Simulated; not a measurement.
Structure: RbCaH3 (started from an entry of an open crystallographic database) with hydrogen sites as listed, at its r2SCAN minimum. It is cubic, Pm-3m (No. 221); a = 4.517 Å in the conventional setting, 18.43 Å³ an atom. Around Rb lie 12 H at 3.19 Å; around Ca lie 6 H at 2.26 Å; around H lie 2 Ca at 2.26 Å and 4 Rb at 3.19 Å.

```yaml
crystal:
  lattice:
    - [4.51652, 0.00000, 0.00000]
    - [0.00000, 4.51652, 0.00000]
    - [0.00000, 0.00000, 4.51652]
  atoms:
    - { symbol: Rb, position: [0.00000, 0.00000, 0.00000] }
    - { symbol: Ca, position: [0.50000, 0.50000, 0.50000] }
    - { symbol: H, position: [0.00000, 0.50000, 0.50000] }
    - { symbol: H, position: [0.50000, 0.00000, 0.50000] }
    - { symbol: H, position: [0.50000, 0.50000, 0.00000] }
```

3 runs of a plane-wave code on this cell differ in the functional (and in the settings that go with it). Levels are in eV from each run's valence top; v1 is the last filled band, c1 the first empty one.

Run A, mean stress -2.0 GPa (compression positive):

| point | v4 | v3 | v2 | v1 | c1 | c2 |
| --- | --- | --- | --- | --- | --- | --- |
| Γ | -9.30 | -2.86 | -0.41 | -0.41 | 5.93 | 5.93 |
| X | -9.28 | -1.54 | -0.75 | -0.15 | 5.44 | 5.44 |
| M | -9.27 | -1.20 | 0.00 | 0.00 | 2.92 | 4.83 |
| R | -9.43 | -0.22 | -0.22 | -0.22 | 4.24 | 4.24 |

Run B, mean stress +3.0 GPa (compression positive):

| point | v4 | v3 | v2 | v1 | c1 | c2 |
| --- | --- | --- | --- | --- | --- | --- |
| Γ | -11.31 | -3.60 | -0.27 | -0.27 | 16.00 | 16.00 |
| X | -11.29 | -1.95 | -0.75 | 0.00 | 14.13 | 14.96 |
| M | -11.27 | -1.38 | -0.06 | -0.06 | 11.40 | 14.27 |
| R | -11.44 | -0.30 | -0.30 | -0.30 | 13.23 | 13.23 |

Run C, mean stress +0.2 GPa (compression positive):

| point | v4 | v3 | v2 | v1 | c1 | c2 |
| --- | --- | --- | --- | --- | --- | --- |
| Γ | -9.88 | -2.95 | -0.33 | -0.33 | 7.96 | 7.96 |
| X | -9.87 | -1.60 | -0.68 | -0.09 | 7.17 | 7.38 |
| M | -9.85 | -1.19 | 0.00 | 0.00 | 4.46 | 6.62 |
| R | -10.01 | -0.21 | -0.21 | -0.21 | 5.90 | 5.90 |

Task: Match the runs to LDA, HSE06, Hartree-Fock.

Result: A is LDA, B is Hartree-Fock, C is HSE06. In order of the gap: LDA 2.92, HSE06 4.46, Hartree-Fock 11.40 eV.

(Simulation; spin polarisation is off.)

The program warns that its thresholds are loose for a hybrid's stress.

The meshes of the hybrids are coarse, so their gaps aren't converged to the digits shown.
